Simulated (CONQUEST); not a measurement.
Crystal: Au.

```
Au
1.0
     2.87792    0.00000    0.00000
     0.00000    2.87792    0.00000
     0.00000    0.00000    4.07000
Au
2
Direct
  0.00000 0.00000 0.00000
  0.50000 0.50000 0.50000
```

Base run:

| Item | Value |
| --- | --- |
| Program | CONQUEST 1.3 |
| Functional | PBE |
| Potentials or basis | PseudoDojo NC PBE, DZP, grid cutoff 120 Ha |
| k mesh | 9 × 9 × 7 |
| Occupations | fermi-dirac, width 0.05 eV |
| Spin | no spin polarisation |

Its results: band gap on the k mesh none (metal or under the smearing width); pressure 11.5 GPa.

After a change of settings the same cell gave: band gap on the k mesh none (metal or under the smearing width); pressure 9.0 GPa. Which change was it?
A. potentials or basis from PseudoDojo NC PBE, DZP, grid cutoff 120 Ha to PseudoDojo NC PBE, DZ, grid cutoff 120 Ha
B. potentials or basis from PseudoDojo NC PBE, DZP, grid cutoff 120 Ha to PseudoDojo NC PBE, SZP, grid cutoff 120 Ha
C. potentials or basis from PseudoDojo NC PBE, DZP, grid cutoff 120 Ha to PseudoDojo NC PBE, SZ, grid cutoff 120 Ha

A.

Caveats: the basis of atomic orbitals isn't converged, which shifts pressures, moduli and gaps; the run breaks the cell's symmetry a little; the atomic basis is small (some runs); the box holds several primitive cells, so bands are folded and the points are those of the box's own zone (some runs).

Timing: 4 timed runs behind this (PBE single point) took 9.8 to 30 s of wall time each, on one thread of AMD EPYC 9R45 (Zen 5). Launch command: `Conquest`. The hosts were shared, so the times are rough.
